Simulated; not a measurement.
Straining ZnPt

All numbers below come from an electronic-structure code, DFT PBE, scalar-relativistic, plane waves, PAW. (420 eV cutoff, 14×14×12 k-mesh, Gaussian smearing of 0.10 eV, no spin polarisation)

Starting point, cell and atoms relaxed:

```yaml
crystal:
  lattice:
    - [2.87732, 0.00000, 0.00000]
    - [0.00000, 2.87732, 0.00000]
    - [0.00000, 0.00000, 3.52532]
  atoms:
    - { symbol: Zn, position: [0.50000, 0.50000, 0.50000] }
    - { symbol: Pt, position: [0.00000, 0.00000, 0.00000] }
```

Deformation: biaxial strain in the a-b plane, with the length and tilt of c and the atoms relaxed, all within the symmetry that the strain leaves. Energies are extrapolated to zero smearing.

Spin–orbit coupling is left out, which can shift energies with elements as heavy as these.

```
strain (%)  ΔE (meV/atom) a (Å) b (Å) c (Å)
      -3.0           17.2  2.791  2.791  3.674
      -2.0            7.3  2.820  2.820  3.625
      -1.0            1.9  2.849  2.849  3.575
      +0.0            0.0  2.877  2.877  3.525
      +1.0            1.6  2.906  2.906  3.477
      +2.0            6.3  2.935  2.935  3.429
      +3.0           13.4  2.964  2.964  3.381
```

Q: What stiffness (1/V) d²E/dε² at zero strain does a cubic fit over all points give?

A: A cubic fit gives (1/V) d²E/dε² = 373 GPa at zero strain (twice the biaxial modulus).

Q: How does the free axis c answer a small strain?

A: Between the innermost points its strain is -1.39 times the applied one.

Wall time of the runs with 2 atoms in the input, where recorded: PBE single point, 6.2 s; PBE cell relaxation (6 runs), 22 to 31 s each. They ran on one thread (processor not recorded). The times give a sense of scale, and aren't a controlled comparison. The program was a development build.
